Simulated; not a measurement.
Crystal: Te2W.

```
W Te
1.0
     3.56155    0.00000    0.00000
    -1.78077    3.08439    0.00000
     0.00000    0.00000   14.84723
W Te
2 4
Direct
  0.66667 0.33333 0.75000
  0.33333 0.66667 0.25000
  0.33333 0.66667 0.62918
  0.66667 0.33333 0.37082
  0.66667 0.33333 0.12918
  0.33333 0.66667 0.87082
```

Measurements of this composition are mostly on another form, of space group No. 31.

Base run:

```yaml
Program: an electronic-structure code
Functional: HSE06
Potentials_or_basis: built-in PAW
Cutoff: "420 eV (not typed: the program's choice for these potentials)"
k_mesh: 6 × 6 × 2
Occupations: fermi-dirac, width 0.05 eV
Spin: no spin polarisation
```

Its results: band gap on the k mesh 1.34 eV, direct; pressure -2.0 GPa; largest force 0.214 eV/Å.

**Question.** The run is repeated on the same cell with these changes: functional from HSE06 to PBE0. What comes out?

**Answer.** Band gap on the k mesh 1.97 eV, direct; pressure -2.0 GPa; largest force 0.201 eV/Å.

Caveats: spin-orbit coupling is left out, which moves the levels of the heavy elements; this functional lacks dispersion, which binds the layers, so the pressure and a relaxed spacing across them are unreliable; the PAW data sets come from PBE, with cores solved anew for the run's functional, which leaves a small shift of forces and pressure; the thresholds are loose for stress.

Wall-clock times with 6 atoms in the input: HSE06 band structure, 2.5 min; PBE0 band structure, 2.7 min. They ran on one NVIDIA H100 GPU, with 2 threads of AMD EPYC 7R13 (Zen 3). This isn't a like-for-like benchmark. The hosts were shared, and the program was a development build.
